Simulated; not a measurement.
What does this script print? It uses the DFT code, driven from Python.

`lapw.py`
```python
"""All-electron LAPW single point of LiSi."""

import warnings

import dft as az
from pymatgen.core import Structure

config = {
    "filling": "Methfessel-Paxton",
    "width_ev": 0.15,
    "k_density": 3.4,
}

warnings.simplefilter("ignore", az.DeckWarning)

lattice = az.Lattice.of(
    (0.0, 3.110605, 3.110605),
    (3.110605, 0.0, 3.110605),
    (3.110605, 3.110605, 0.0),
)
sites = [
    ("Li", (0.5, 0.5, 0.5)),
    ("Li", (0.75, 0.75, 0.75)),
    ("Si", (0.25, 0.25, 0.25)),
    ("Si", (0.0, 0.0, 0.0)),
]
cell = az.Crystal(lattice=lattice)
for symbol, position in sites:
    cell = cell.atom(symbol, position)

base = (
    cell.calculation()
    .functional(az.Functional.PBE)  # level of theory
    .occupations(config["filling"], width=config["width_ev"])  # fractional filling near the Fermi level
    .kpoints(density=config["k_density"])  # symmetry reduces this mesh to its irreducible points
    .pseudopotentials("all_electron", lapw=True)
)
result = base.run()
summary = result.report

print("%-22s %14.5f eV" % ("F = E - TS", summary["free_energy_ev"]))
print("%-22s %14.5f eV" % ("E", summary["internal_energy_ev"]))
print("%-22s %14.5f eV" % ("Harris-Foulkes", summary["harris_foulkes_ev"]))
print("%-22s %14.5f eV" % ("Fermi level", summary["fermi_energy_ev"]))

final = Structure(result.lattice.cell_ang, [s.symbol for s in result.lattice.sites], [s.position_frac for s in result.lattice.sites])
print(final.to(fmt="poscar"))

errors = summary["lapw_basis_errors"]
print(f"estimated basis error {1000 * errors['total_ev_per_atom']:.3f} meV/atom, target {1000 * errors['basis_error_target_ev_per_atom']:.3f}")
for sphere in errors["spheres"]:
    print(f"  {sphere['species']:2s} muffin-tin radius {sphere['muffin_tin_radius_ang']:.3f} A, core shells {sphere['core_shells']}")
```

```console
$ python lapw.py
F = E - TS               -16193.61494 eV
E                        -16193.60688 eV
Harris-Foulkes           -16193.61494 eV
Fermi level                   7.18742 eV
Li2 Si2
1.0
   0.0000000000000000    3.1106050000000001    3.1106050000000001
   3.1106050000000001    0.0000000000000000    3.1106050000000001
   3.1106050000000001    3.1106050000000001    0.0000000000000000
Li Si
2 2
direct
   0.5000000000000000    0.5000000000000000    0.5000000000000000 Li
   0.7500000000000000    0.7500000000000000    0.7500000000000000 Li
   0.2500000000000000    0.2500000000000000    0.2500000000000000 Si
   0.0000000000000000    0.0000000000000000    0.0000000000000000 Si

estimated basis error 0.061 meV/atom, target 0.250
  Li muffin-tin radius 1.347 A, core shells 0
  Si muffin-tin radius 1.347 A, core shells 1
```

All-electron totals depend on functional, relativistic treatment and basis; only differences at equal settings carry meaning. The mesh is modest for a metal, so energies can be off by several to tens of meV an atom and pressures by half a GPa or more; differences at equal mesh fare better. An absolute Fermi energy rests on an arbitrary zero of the periodic potential and has no direct meaning. The structure comes from a database of computed cells and needn't be a stable or known phase. Timing: 2.2 s on 1 thread of Intel(R) Xeon(R) 6975P-C (Granite Rapids) (shared host), peak memory 0.35 GiB.

(Lines on the test bed's own set-up are left out of the output.)
